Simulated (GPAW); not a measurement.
Runs of GPAW 26.7.0 on HfPbO3. It takes space group Pm-3m (No. 221, cubic). Conventional cell: a = 4.155 Å, b = 4.155 Å, c = 4.155 Å, α = 90.00°, β = 90.00°, γ = 90.00°. Around Pb (site symmetry m-3m) lie 12 O at 2.94 Å. Hf (site symmetry m-3m) has 6 O at 2.08 Å as nearest neighbours. O (site symmetry 4/mmm) has 2 Hf at 2.08 Å as nearest neighbours. The cell comes from a database or a generator and needn't be the stable form of this composition.

```csv
task,level,potentials or basis,k mesh,band path,band points,pressure (GPa),V0 of scaled cells (Å³/atom),B0 (GPa)
equation of state,PBEsol,"PAW data sets generated in the run's folder for this functional, pw",7 × 7 × 7,-,-,-,(a),(b)
band structure,LDA,"the program's PAW data sets (release 1.2.1) made for this functional, pw",5 × 5 × 5,"GXMGRX,MR",80,-9.1,-,-
band structure,PBEsol,"PAW data sets generated in the run's folder for this functional, pw",5 × 5 × 5,"GXMGRX,MR",80,-4.0,-,-
equation of state,LDA,"the program's PAW data sets (release 1.2.1) made for this functional, pw",5 × 5 × 5,-,-,-,13.62,193
single point,PBEsol,"PAW data sets generated in the run's folder for this functional, pw",7 × 7 × 7,-,-,-4.0,-,-
```

Alike in all rows: no spin polarisation; cell as given; cutoff (eV) 800; smearing fermi-dirac 0.05 eV.

**Question.** Estimate the missing entries.

**Answer.** (a) 14.02; (b) 180.

Not every run made on this cell is shown here.

Wall-clock times with 5 atoms in the input: PBEsol single point, 64 s; LDA equation of state, 3.2 min; LDA band structure, 3.4 min; PBEsol band structure, 3.6 min; PBEsol equation of state, 6.4 min. They ran on one thread of Arm Neoverse V1. Each time covers all that its run computed. The hosts were shared, so the times are rough.
